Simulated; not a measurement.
Wanted: the native input for a run.

| Quantity | Value |
| --- | --- |
| Task | relaxation of cell and atoms |
| Functional | revPBE |
| Potentials or basis | all-electron LAPW, scalar-relativistic |
| Basis error allowed | 0.001 eV/atom |
| k mesh | 10 × 10 × 10 |
| Occupations | fermi-dirac, width 0.05 eV |
| Spin | no spin polarisation |

Crystal: LiO.

```
O Li
1.0
     2.53812    0.00000    0.00000
     0.00000    2.53812    0.00000
     0.00000    0.00000    2.53812
O Li
1 1
Direct
  0.00000 0.00000 0.00000
  0.50000 0.50000 0.50000
```

The cell comes from a database or a generator and needn't be the stable form of this composition.

These files were run (other wordings do the same):

input.yaml

```yaml
crystal:
  lattice:
    - [2.538121, 0.0, 0.0]
    - [0.0, 2.538121, 0.0]
    - [0.0, 0.0, 2.538121]
  atoms:
    - { symbol: O, position: [0.0, 0.0, 0.0] }
    - { symbol: Li, position: [0.5, 0.5, 0.5] }
kpoints:
  mp_grid: { grid: [10, 10, 10] }
scf:
  occupations: { method: fermi_dirac, width: 0.05 }
hamiltonian:
  xc: revpbe
  pseudopotentials: { kind: all_electron, lapw: { basis_error: 0.001 } }
output:
  forces: true
  stress: true
relax:
  f_tol: 0.02
  max_steps: 60
  cell: {}
```

Potentials or basis: all-electron LAPW, scalar-relativistic.

Run with:

```console
$ dft run input.yaml --threads 1 --pin off --max-ram 3072MiB --backend cpu --events-out ev --progress --plain --runs-dir out
```

It gave:

```
Relaxed volume                         : 8.06 Å³/atom
Relaxed cell                           : a = 2.526 Å, b = 2.526 Å, c = 2.526 Å, α = 90.00°, β = 90.00°, γ = 90.00°
Space group after relaxing (to 0.05 Å) : Pm-3m (No. 221)
Energy gained by relaxing              : 0.4 meV/atom
Ionic steps                            : 4
Pressure after relaxing                : 0.0 GPa
```

It took 7.7 s on 1 thread of Arm Neoverse V1, on a shared host, peak memory 0.24 GiB.
